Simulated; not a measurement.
# Compressing ZrGeS: a fit and a missing row

ZrGeS, P4/nmm, a = 3.600 Å, c = 7.996 Å. The structure is a COD entry; whether it is the stable form wasn't checked. The program: PBEsol, PAW, 420 eV, Γ-centred 10×10×6 mesh on 6 atoms, Gaussian smearing 0.10 eV; no spin polarisation. Shape and atoms are relaxed at each volume; pressure is positive in compression.

```tsv
V (Å³/atom)	P (GPa)
15.199	?
15.717	15.31
16.235	9.35
16.754	4.30
17.272	0.01
17.790	-3.63
18.308	-6.72
18.999	-10.13
```

Q: Take V0 = 17.272 Å³/atom, count pressures from its P0 = 0.01 GPa, fit the third-order Birch–Murnaghan form to the other rows, and predict the missing pressure.

A: With the Eulerian strain f = ½[(V0/V)^(2/3) − 1] and y = (P − P0)/[3f(1 + 2f)^(5/2)], the form is the line y = B0 + 1.5 B0 (B0′ − 4) f. Rows (f, y): 0.03246, 134.3; 0.02107, 133.3; 0.01025, 132.6; -0.00975, 130.7; -0.01904, 129.8; -0.03078, 128.7. Means f = 0.0007017, y = 131.57; Σ(Δf)² = 0.003005, ΣΔfΔy = 0.2662; the slope is their ratio. y = 131.5 + 88.58 f GPa, so B0 = 131.5 GPa and B0′ = 4 + 2 × (88.58)/(3 × 131.5) = 4.45. At V = 15.199, f = 0.04449, y = 135.44 and P = 22.38 GPa. The run gave 22.34 GPa, so the fit is 0.04 GPa too high, a small miss on the scale of the series.

Wall-clock times with 6 atoms in the input, where recorded: PBEsol fixed-volume relaxation (7 runs), 39 to 55 s each; PBEsol cell relaxation, 74 s. They ran on 2 threads of Arm Neoverse V2 or Intel Xeon Platinum 8488C (Sapphire Rapids). The times give a sense of scale, and aren't a controlled comparison. The hosts were shared, and the program was a development build.
